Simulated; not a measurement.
A crystal relaxed with r2SCAN in a plane-wave code has space group C2/m (No. 12) and a = 14.259 Å, b = 5.817 Å, c = 7.357 Å, β = 113.5°.

```
atom  site       x       y       z
  Mo    4i  0.3312  0.5000  0.3394
  Pb    4i  0.0122  0.5000  0.2545
  Pb    4i  0.1360  0.0000  0.1133
  Xx    4g  0.0000  0.2530  0.0000
  Xx    4i  0.2009  0.5000  0.3031
  Xx    8j  0.1449  0.2423  0.7796
  Xx    4i  0.4103  0.5000  0.5990
```

With r2SCAN the valence top lies at k = (0.229, -0.240, 0) and the conduction bottom at M₂, 3.11 eV higher; the smallest vertical gap, at M₂, is 3.33 eV. HSE06 gives an indirect gap of 3.78 eV, from k = (0.229, -0.240, 0) to M₂; the least direct gap is 4.07 eV at M₂. Meshes: r2SCAN 6×6×4, HSE06 4×4×2. r2SCAN's ε∞ is a tensor with principal values 4.2, 4.2, 4.7.

Task: Which element is Xx?
A. O
B. S
C. Se
D. Te

Result: A. Xx is O: MoPb2O5 (C2/m) from a database structure. Mo has 4 O at 1.76–1.79 Å; Pb has 5 O at 2.31–2.62 Å; Pb has 3 O at 2.31–2.46 Å; O has 4 Pb at 2.31 Å; O has 1 Mo at 1.77 Å and 1 Pb at 2.57 Å; O has 1 Mo at 1.76 Å and 1 Pb at 2.62 Å; O has 1 Mo at 1.79 Å and 1 Pb at 2.46 Å.

Spin-unpolarised throughout; all numbers are computed.

Spin-orbit coupling is left out; in compounds of Pb, Bi, Tl or Hg it can lower a gap by up to about 1 eV, split its edges or invert the bands.

Where an edge lies off the special points, it is a point of the mesh or the k point where a search put PBE's edge or least direct gap, reused for the other functionals, whose own edges may lie a little apart.

Coordinates of k points refer to the reciprocal vectors of the primitive cell of the runs.

The meshes of the hybrids are coarse, so their gaps aren't converged to the digits shown.

For a response run the program warns that the ground state's bands aren't all converged, so ε∞ carries an extra error.

Time and hardware: 7 timed runs behind this (inputs of 16 atoms) took 21 s to 5.3 min of wall time each (median 72 s), on one NVIDIA H100 GPU, with 2 threads of AMD EPYC 7R13 (Zen 3). For example: PBE band structure, 21 s; r2SCAN relaxation, 39 s; PBE relaxation, 46 s; r2SCAN single point, 72 s; HSE06 single point, 3.6 min. Each time covers all that its run computed. The hosts were shared with other jobs. The program was a development build.
